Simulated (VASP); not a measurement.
# TiSi (Cmmm) in VASP: a series of runs

Runs on TiSi. Level: PBE. Tasks: single point.

Everything below comes from runs of VASP 6.6.1. Logs are shortened: lines on timing, memory, paths and dates and some standing lists are left out, and cuts for length are marked.

### 1 The structure

The structure is orthorhombic, space group Cmmm (No. 65). The conventional cell has a = 3.632 Å, b = 4.235 Å, c = 3.804 Å, α = 90.00°, β = 90.00°, γ = 90.00°. Ti (site symmetry mmm) is surrounded by 8 Si at 2.63 to 2.85 Å and 4 Ti at 2.79 Å. Around Si (site symmetry mmm) lie 8 Ti at 2.63 to 2.85 Å and 4 Si at 2.79 Å.

The cell comes from a database or a generator and needn't be the stable form of this composition.

### 2 Single point, PBE

The input, INCAR:

```
ADDGRID = F ; ALGO = Normal
EDIFF = 1E-6 ; ENCUT = 460
GGA = PE ; ISIF = 2
ISMEAR = -1 ; LASPH = T
LCHARG = F ; LREAL = F
LWAVE = F ; NELM = 100
PREC = Accurate ; SIGMA = 0.15
```

The input, KPOINTS:

```
k-points
0
Gamma
  4 4 3
```

The input, POSCAR:

```
TiSi
1.0
    1.8161780000     -2.1176240000      0.0000000000
    1.8161780000      2.1176240000      0.0000000000
    0.0000000000      0.0000000000      3.8039340000
Ti Si
1 1
Direct
    0.5000000000      0.5000000000      0.0000000000
    0.0000000000      0.0000000000      0.5000000000
```

Potentials or basis: VASP PAW PBE potentials, release 64 (Ti_sv, Si).

Run with:

```console
cat potpaw_PBE.64/Ti_sv/POTCAR potpaw_PBE.64/Si/POTCAR > POTCAR
mpirun -np 1 vasp_std > vasp.out
```

OUTCAR:

```text
EDIFF = 1E-6
   ENCUT = 460
   GGA = PE
   ISIF = 2
   ISMEAR = -1
   LASPH = T
   LREAL = F
   NELM = 100
   PREC = Accurate

 Found     14 irreducible k-points:

 Following reciprocal coordinates:
            Coordinates               Weight
  0.000000  0.000000  0.000000      1.000000
  0.250000  0.000000  0.000000      4.000000
  0.500000  0.000000  0.000000      2.000000
  0.250000  0.250000  0.000000      2.000000
  0.500000  0.250000  0.000000      4.000000
 -0.250000  0.250000  0.000000      2.000000
   k-points           NKPTS =     14   k-points in BZ     NKDIM =     14   number of bands    NBANDS=     12
   number of dos      NEDOS =    301   number of ions     NIONS =      2
   total plane-waves  NPLWV =  11200
   dimension x,y,z NGX =    20 NGY =   20 NGZ =   28
   dimension x,y,z NGXF=    40 NGYF=   40 NGZF=   56
   ions per type =               1   1
   NGX,Y,Z   is equivalent  to a cutoff of  11.92, 11.92, 12.24 a.u.
   NGXF,Y,Z  is equivalent  to a cutoff of  23.84, 23.84, 24.47 a.u.
 SYSTEM =  unknown system
   PREC   = accura    normal or accurate (medium, high low for compatibility)
   ISTART =      0    job   : 0-new  1-cont  2-samecut
   ICHARG =      2    charge: 1-file 2-atom 10-const
   ISPIN  =      1    spin polarized calculation?
   LNONCOLLINEAR =      F non collinear calculations
   LSORBIT =      F    spin-orbit coupling
   LASPH  =      T    aspherical Exc in radial PAW
   ENCUT  =  460.0 eV  33.81 Ry    5.81 a.u.   4.88  4.88  6.65*2*pi/ulx,y,z
   NELM   =    100;   NELMIN=  2; NELMDL= -5     # of ELM steps
   EDIFF  = 0.1E-05   stopping-criterion for ELM
   LREAL  =      F    real-space projection
[... 7 lines left out ...]
   TEBEG  =    0.0;   TEEND  =   0.0 temperature during run
   PSTRESS=    0.0 pullay stress
   NELECT =      16.0000    total number of electrons
   NUPDOWN=      -1.0000    fix difference up-down
   EMIN   =  10.00;   EMAX   =-10.00  energy-range for DOS
   EFERMI =   0.00;   METHOD = LEGACY
   ISMEAR =    -1;   SIGMA  =   0.15  broadening in eV -4-tet -1-fermi 0-gaus
   EFERMI_NEDOS =   21; number of points for ismear=-14 and -15
   IALGO  =     38    algorithm
   IMIX   =      4    mixing-type and parameters
     AMIX     =   0.40;   BMIX     =  1.00
     AMIX_MAG =   1.60;   BMIX_MAG =  1.00
  volume/ion in A,a.u.               =      14.63        98.73
  Fermi-wavevector in a.u.,A,eV,Ry     =   1.338725  2.529824 24.384157  1.792185
  Thomas-Fermi vector in A             =   2.467173
   LORBIT       =      0    0 simple, 1 ext, 2 COOP (PROOUT), +10 PAW based schemes
   GGA     = PE    functional components
   LHFCALC =     F    Hartree Fock is set to
   AEXX    =    0.0000 exact exchange contribution
   IVDW    =     0    specifies the selected vdW correction
   LEPSILON=     F    determine dielectric tensor
   LRPA    =     F    only Hartree local field effects (RPA)
 non-spin polarized calculation
  energy-cutoff  :      460.00
  volume of cell :       29.26
 maximum number of plane-waves:       664
   NGX =  9   NGY =  9   NGZ = 13

 number of electron      16.0000007 magnetization

 Free energy of the ion-electron system (eV)
  ---------------------------------------------------
  ext. energy  EPLUGINS =         0.00000000
  ---------------------------------------------------
  free energy    TOTEN  =       -14.35050385 eV

  energy without entropy =      -14.22445205  energy(sigma->0) =      -14.28747795

 E-fermi :  10.1780     XC(G=0): -11.7324

 val. band max:       10.1218762940   @ k =   0.5000   0.2500   0.3333
 cond. band min:      10.1889699719   @ k =   0.2500   0.2500   0.3333
 fundamental gap:      0.0670936778
 Fermi energy:        10.1779952430

 k-point     1 :       0.0000    0.0000    0.0000
  band No.  band energies     occupation
      1     -46.6228      2.00000
      2     -23.0333      2.00000
      3     -22.6031      2.00000
      4     -22.5249      2.00000
      5      -1.5860      2.00000
      6       7.7033      2.00000
      7       8.4523      1.99998
      8       8.9679      1.99937
      9      11.7581      0.00005
     10      12.4120      0.00000
     11      12.9920      0.00000
     12      15.3032      0.00000

 k-point     2 :       0.2500    0.0000    0.0000
  band No.  band energies     occupation
      1     -46.5882      2.00000
      2     -22.9980      2.00000
      3     -22.8464      2.00000
      4     -22.5429      2.00000
      5      -0.3598      2.00000
      6       7.7487      2.00000
      7       7.8016      2.00000
      8       8.6906      1.99990
      9      12.1325      0.00000
     10      12.2851      0.00000
     11      12.4988      0.00000
     12      13.1450      0.00000

 k-point     3 :       0.5000    0.0000    0.0000
  band No.  band energies     occupation
      1     -46.5534      2.00000
      2     -23.1151      2.00000
      3     -22.9624      2.00000
      4     -22.5262      2.00000
      5       2.4954      2.00000
      6       3.8148      2.00000
      7       7.2650      2.00000
      8       9.2584      1.99566
      9      11.7617      0.00005
     10      12.4128      0.00000
     11      14.3102      0.00000
     12      14.9024      0.00000

 k-point     4 :       0.2500    0.2500    0.0000
  band No.  band energies     occupation
      1     -46.5537      2.00000
      2     -22.9632      2.00000
      3     -22.8411      2.00000
      4     -22.8028      2.00000
      5       1.1321      2.00000
      6       7.7749      2.00000
      7       7.8855      2.00000
      8       7.9057      2.00000
      9      10.7282      0.04979
     10      12.0017      0.00001
     11      12.6700      0.00000
     12      12.9961      0.00000

 k-point     5 :       0.5000    0.2500    0.0000
  band No.  band energies     occupation
      1     -46.5214      2.00000
      2     -23.0722      2.00000
      3     -22.9323      2.00000
      4     -22.7795      2.00000
      5       3.0818      2.00000
      6       5.1567      2.00000
      7       8.1179      2.00000
      8       9.0058      1.99919
      9      10.5333      0.17114
     10      10.6448      0.08523
     11      13.4244      0.00000
     12      14.8800      0.00000

 k-point     6 :      -0.2500    0.2500    0.0000
  band No.  band energies     occupation
      1     -46.5562      2.00000
      2     -22.9674      2.00000
      3     -22.8128      2.00000
      4     -22.7926      2.00000
      5       0.4321      2.00000
      6       8.2958      1.99999
      7       8.3282      1.99999
      8       9.3543      1.99179
      9      10.6390      0.08842
     10      10.6980      0.06055
     11      12.8090      0.00000
     12      14.2488      0.00000

 [... further k-points ...]
[... 5 lines left out ...]
  --------------------------------------------------------------------------------------
  -------------------------------------------------------------------------------------
  Total        0.6374985     -0.6897357     -0.2666720      0.0000000      0.0000000      0.0000000
  in kB       34.9075647    -37.7679190    -14.6021825      0.0000000      0.0000000      0.0000000
  external PRESSURE =      -5.8208456 kB  Pullay stress =       0.0000000 kB

 VOLUME and BASIS-vectors are now :
 -----------------------------------------------------------------------------
  energy-cutoff  :      460.00
  volume of cell :       29.26
      direct lattice vectors                 reciprocal lattice vectors
     1.816178000 -2.117624000  0.000000000     0.275303412 -0.236113682  0.000000000
     1.816178000  2.117624000  0.000000000     0.275303412  0.236113682  0.000000000
     0.000000000  0.000000000  3.803934000     0.000000000  0.000000000  0.262885739

 POSITION                                       TOTAL-FORCE (eV/Angst)
 -----------------------------------------------------------------------------------
      1.81618      0.00000      0.00000         0.000000      0.000000      0.000000
      0.00000      0.00000      1.90197        -0.000000     -0.000000      0.000000
 -----------------------------------------------------------------------------------
    total drift:                                0.000000      0.000000     -0.000000

  FREE ENERGIE OF THE ION-ELECTRON SYSTEM (eV)
  ---------------------------------------------------
  free  energy   TOTEN  =       -14.3505038547 eV

  energy  without entropy=      -14.2244520490  energy(sigma->0) =      -14.28747795
```

Run time: 2.9 s. Hardware: 1 thread of Intel Xeon 6975P-C (Granite Rapids), shared host; peak memory 0.12 GiB.

The run converged, but some of its settings lie outside the range that counts as converged, so its numbers aren't taken as properties of the crystal.

What came out:

```yaml
Free_energy: -14.3505 eV
Pressure: -0.6 GPa
Band_gap_on_the_k_mesh: none (metal or under the smearing width)
```

Caveat: the k mesh is coarse (spacing up to 0.57 Å⁻¹), so the values aren't converged.

### 3 Single point, PBE

INCAR is that of step 2.

KPOINTS is that of step 2.

The input, POSCAR:

```
TiSi
1.0
    1.8161780000     -2.1176240000      0.0000000000
    1.8161780000      2.1176240000      0.0000000000
    0.0000000000      0.0000000000      3.8039340000
Ti Si
1 1
Direct
    0.4834930000      0.4984350000      0.0139910000
   -0.0019200000      0.0131110000      0.5008130000
```

Potentials or basis: VASP PAW PBE potentials, release 64 (Ti_sv, Si).

Run with:

```console
cat potpaw_PBE.64/Ti_sv/POTCAR potpaw_PBE.64/Si/POTCAR > POTCAR
mpirun -np 1 vasp_std > vasp.out
```

Wall time 3.9 s (1 thread of Intel Xeon 6975P-C (Granite Rapids), shared host); peak memory 0.13 GiB.

These settings aren't checked as converged: the numbers below hold their error.

What came out:

```
Free energy            : -14.3310 eV
Pressure               : -0.3 GPa
Largest force          : 0.540 eV/Å
Band gap on the k mesh : none (metal or under the smearing width)
```

Caveat: the k mesh is coarse (spacing up to 0.57 Å⁻¹), so the values aren't converged.

### 4 Single point, PBE

INCAR, as its differences from that of step 3:

```diff
@@ -1,3 +1,3 @@
 ADDGRID = F ; ALGO = Normal
-EDIFF = 1E-6 ; ENCUT = 460
+EDIFF = 1E-6 ; ENCUT = 520
 GGA = PE ; ISIF = 2
```

KPOINTS is that of step 3.

The input, POSCAR:

```
TiSi
1.0
    1.8161780000     -2.1176240000      0.0000000000
    1.8161780000      2.1176240000      0.0000000000
    0.0000000000      0.0000000000      3.8039340000
Ti Si
1 1
Direct
    0.5000000000      0.5000000000      0.0000000000
    0.0000000000      0.0000000000      0.5000000000
```

Run with:

```console
cat potpaw_PBE.64/Ti_sv/POTCAR potpaw_PBE.64/Si/POTCAR > POTCAR
mpirun -np 1 vasp_std > vasp.out
```

Run time: 3.1 s. Hardware: 1 thread of Intel Xeon 6975P-C (Granite Rapids), shared host; peak memory 0.13 GiB.

The run converged, but some of its settings lie outside the range that counts as converged, so its numbers aren't taken as properties of the crystal.

Results:

```
Free energy            : -14.3514 eV
Pressure               : -0.5 GPa
Band gap on the k mesh : none (metal or under the smearing width)
```

Caveat: the k mesh is coarse (spacing up to 0.57 Å⁻¹), so the values aren't converged.

### 5 Single point, PBE

INCAR is that of step 4.

KPOINTS is that of step 4.

The input, POSCAR:

```
TiSi
1.0
    1.8161780000     -2.1176240000      0.0000000000
    1.8161780000      2.1176240000      0.0000000000
    0.0000000000      0.0000000000      3.8039340000
Ti Si
1 1
Direct
    0.4834930000      0.4984350000      0.0139910000
   -0.0019200000      0.0131110000      0.5008130000
```

Run with:

```console
cat potpaw_PBE.64/Ti_sv/POTCAR potpaw_PBE.64/Si/POTCAR > POTCAR
mpirun -np 1 vasp_std > vasp.out
```

Wall time 4.5 s (1 thread of Intel Xeon 6975P-C (Granite Rapids), shared host); peak memory 0.14 GiB.

The run converged, but some of its settings lie outside the range that counts as converged, so its numbers aren't taken as properties of the crystal.

Results:

| Quantity | Value |
| --- | --- |
| Free energy | -14.3319 eV |
| Pressure | -0.1 GPa |
| Largest force | 0.540 eV/Å |
| Band gap on the k mesh | none (metal or under the smearing width) |

Caveat: the k mesh is coarse (spacing up to 0.57 Å⁻¹), so the values aren't converged.

### 6 Single point, PBE

INCAR, as its differences from that of step 5:

```diff
@@ -1,3 +1,3 @@
 ADDGRID = F ; ALGO = Normal
-EDIFF = 1E-6 ; ENCUT = 520
+EDIFF = 1E-6 ; ENCUT = 650
 GGA = PE ; ISIF = 2
```

KPOINTS is that of step 5.

The input, POSCAR:

```
TiSi
1.0
    1.8161780000     -2.1176240000      0.0000000000
    1.8161780000      2.1176240000      0.0000000000
    0.0000000000      0.0000000000      3.8039340000
Ti Si
1 1
Direct
    0.5000000000      0.5000000000      0.0000000000
    0.0000000000      0.0000000000      0.5000000000
```

Potentials or basis: VASP PAW PBE potentials, release 64 (Ti_sv, Si).

Run with:

```console
cat potpaw_PBE.64/Ti_sv/POTCAR potpaw_PBE.64/Si/POTCAR > POTCAR
mpirun -np 1 vasp_std > vasp.out
```

Wall time 3.3 s (1 thread of Intel Xeon 6975P-C (Granite Rapids), shared host); peak memory 0.14 GiB.

The run converged, but some of its settings lie outside the range that counts as converged, so its numbers aren't taken as properties of the crystal.

Results:

```
Free energy            : -14.3517 eV
Pressure               : -0.5 GPa
Band gap on the k mesh : none (metal or under the smearing width)
```

Caveat: the k mesh is coarse (spacing up to 0.57 Å⁻¹), so the values aren't converged.

### 7 The reference run

An earlier run on the cell as given: functional PBEsol; potentials or basis VASP PAW PBE potentials, release 64 (Ti_sv, Si); cutoff 520 eV; k mesh 10 × 10 × 7; occupations fermi-dirac, width 0.05 eV; no spin polarisation.

* Pressure: -4.3 GPa
* Band gap on the k mesh: none (metal or under the smearing width)
